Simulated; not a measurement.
# Al2O3: two-dimensional strain map

All numbers below come from an electronic-structure code, DFT LDA, scalar-relativistic, plane waves, PAW. Cutoff 420 eV, Γ-centred 12×12×12 k-points, Gaussian smearing of 0.05 eV. No spin polarisation. Energies are free energies at this smearing, counted from the undisturbed cell; pressure is positive in compression.

Zero of the scan (as given, not relaxed at this level; it stands at -3.9 GPa; this form isn't the usual structure):

```
Al O
1.0
     1.50084    0.86651    5.76671
    -1.50084    0.86651    5.76671
     0.00000   -1.73302    5.76671
Al O
2 3
Cartesian
  0.0000 0.0000 13.9623
  0.0000 0.0000 5.3066
  0.0000 0.0000 16.8128
  0.0000 0.0000 7.2293
  0.0000 0.0000 3.3475
```

The cell is strained by p along both x and y and by q along z, fractional coordinates fixed. Points are written (p, q).

Energy above the undisturbed cell in meV/atom (a dash: not computed):

```
 p \ q  -0.080  -0.040  0.000  0.040  0.080
-0.080   413.6   302.6  250.1  243.8  274.5
-0.040   158.8       –   46.2      –  100.3
 0.000    66.0     9.7    0.0   26.5   81.3
 0.040    89.2       –   66.1      –  172.5
 0.080   194.2   183.8  210.6      –  340.4
```

Pressure in GPa:

```csv
p \ q,-0.080,-0.040,0.000,0.040,0.080
-0.080,87.6,68.5,53.5,41.6,32.2
-0.040,45.9,–,19.3,–,3.4
0.000,17.0,5.1,-3.9,-10.7,-15.8
0.040,-2.8,–,-19.3,–,-28.1
0.080,-16.2,-23.9,-29.3,–,-35.8
```

Gap on the k-mesh in eV:

```csv
p \ q,-0.080,-0.040,0.000,0.040,0.080
-0.080,6.54,6.36,6.10,5.77,5.20
-0.040,5.50,–,5.11,–,4.53
0.000,4.58,4.41,4.22,4.00,3.73
0.040,3.77,–,3.41,–,3.00
0.080,3.04,2.86,2.68,–,2.33
```

Timing: 20 of the runs behind this (LDA single point; inputs of 5 atoms) needed 20 to 37 s of wall time each (median 23 s), on one thread of Intel Xeon at 2.5 GHz (Skylake/Cascade Lake). Launch command: `dft run input.yaml --threads 1 --pin off --max-ram 2560MiB --backend cpu --events-out ev --progress --plain --runs-dir out`. The hosts were shared with other jobs. The program was a development build.
